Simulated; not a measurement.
CuO:

```
Cu O
1.0
     2.87950    0.00000    0.00000
     0.03907    2.87928    0.00000
     0.01750    0.01724    5.17634
Cu O
2 2
Direct
  0.00000 0.50000 0.00000
  0.50000 0.00000 0.50000
  0.99842 0.00167 0.74989
  0.00158 0.99833 0.25011
```

The cell comes from a database or a generator and needn't be the stable form of this composition.

* Program: an electronic-structure code
* Task: relaxation of cell and atoms
* Functional: PBEsol
* Potentials or basis: JTH PAW
* Cutoff: 1380 eV (not typed: the program's choice for these potentials)
* k mesh: 9 × 9 × 5
* Occupations: fermi-dirac, width 0.05 eV
* Spin: no spin polarisation

At the start: volume 10.73 Å³/atom.

Question: Where does the relaxation end?

Answer: It ends after 6 steps and the volume is 10.69 Å³/atom (-0.4 %); space group P4_2/mmc (No. 131, to 0.05 Å).

The path:
```
step  energy change (eV)  largest force (eV/Å)  volume (Å³)
   1              0.0000                0.0127        42.92
   2             -0.0064                0.0092        42.86
   3             -0.0085                0.0033        42.74
   4             -0.0086                0.0023        42.76
   5             -0.0086                0.0003        42.76
   6             -0.0086                0.0004        42.76
```

Final structure:
```yaml
crystal:
  lattice:
    - [2.89728, -0.01683, -0.00405]
    - [0.02249, 2.89726, -0.00403]
    - [0.01021, 0.01011, 5.09343]
  atoms:
    - { symbol: Cu, position: [0.00000, 0.50000, 0.00000] }
    - { symbol: Cu, position: [0.50000, 0.00000, 0.50000] }
    - { symbol: O, position: [0.99976, 0.00025, 0.75000] }
    - { symbol: O, position: [0.00024, 0.99975, 0.25000] }
```

Caveat: the plane-wave basis is chosen anew once the cell has moved, so the energies of steps on either side of that aren't comparable; the run has no spin polarisation.

Cost: the PBEsol cell relaxation behind this (4 atoms in its input) took 7.8 min on 2 threads of Intel Xeon at 2.5 GHz (Skylake/Cascade Lake), with a peak memory of 1.3 GiB. Launch command: `dft run input.yaml --threads 2 --pin off --max-ram 5632MiB --backend cpu --events-out ev --progress --plain --runs-dir out`. The host was shared, so the time is rough. The program was a development build.
